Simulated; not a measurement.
Input of a run:

Contents of run.py:

```python
import json

import ase.io
import numpy as np

import dft as az

atoms = ase.io.read("InAs.cif")
atoms.info.pop("occupancy", None)
atoms.set_initial_magnetic_moments([0.5, 0.0])

calculation = (
    az.Crystal.from_ase(atoms)
    .calculation()
    .basis(cutoff=550.0)
    .kpoints(6, 6, 6)
    .functional("r2scan", dispersion="rvv10")
    .pseudopotentials(kind="paw", source="jth")
    .spin("collinear")
    .occupations(method="fermi_dirac", width=0.005)
    .initial_density(chi_scale=0.0)
    .forces()
    .stress()
    .band_table(publish=True)
)
outcome = calculation.run(threads=2, events_out="events.jsonl")

report = outcome.report
for line in open("events.jsonl"):
    event = json.loads(line)
    if event["event"] == "scf_iter":
        d = event["data"]
        print(f"SCF {d['iter']:3d}  HF = {d['harris_foulkes_ev']:.6f} eV  dr2 = {d['dr2_ev']:.2e} eV")
    elif event["event"] in ("relax_step", "md_step"):
        d = event["data"]
        print(f"{event['event']} {d['step']:3d}  E = {d['lagrangian_ev']:.6f} eV")
np.set_printoptions(precision=5, suppress=True, linewidth=110)
print("converged:", report["converged"], "after", report["n_iterations"], "iterations")
print(f"free energy {report['free_energy_ev']:.6f} eV, Fermi level {report['fermi_energy_ev']:.4f} eV")
for key in ("band_edges_ev", "magnetization_mub", "site_moments_mub", "site_moments_nc_mub", "forces_ev_ang",
                "stress_gpa"):
    if report.get(key) is not None:
        print(key, np.array(report[key]), sep="\n")
```

File InAs.cif:

```cif
data_InAs
_cell_length_a 4.26809653
_cell_length_b 4.26809653
_cell_length_c 4.26809653
_cell_angle_alpha 60.00000000
_cell_angle_beta 60.00000000
_cell_angle_gamma 60.00000000
_space_group_name_H-M_alt 'P1'
_space_group_name_Hall 'P 1'
_space_group_IT_number 1
loop_
_space_group_symop_operation_xyz
'x,y,z'
loop_
_atom_site_label
_atom_site_type_symbol
_atom_site_symmetry_multiplicity
_atom_site_Wyckoff_symbol
_atom_site_fract_x
_atom_site_fract_y
_atom_site_fract_z
_atom_site_occupancy
In1 In 1 a 0.0149680000 -0.0054770000 0.0231320000 1
As1 As 1 a 0.7487670000 0.7210840000 0.7435860000 1
```

Potentials or basis: JTH PAW.

Run with:

```bash
$ python run.py
```

(1) What does it give for the pressure?

(2) Estimate the absolute moment.

(3) Estimate the net moment.

Results:

(1) 2.5 GPa.

(2) 0.00 μB per cell.

(3) 0.00 μB per cell.

Caveat: the pressure holds a Pulay correction of +0.4 GPa for the finite cutoff; the starting moments weren't kept; the cutoff lies under the one recommended for these potentials.

Run time: the run behind this (2 atoms in its input) took 89 s on 2 threads of Arm Neoverse V1. The host was shared, and the program was a development build.
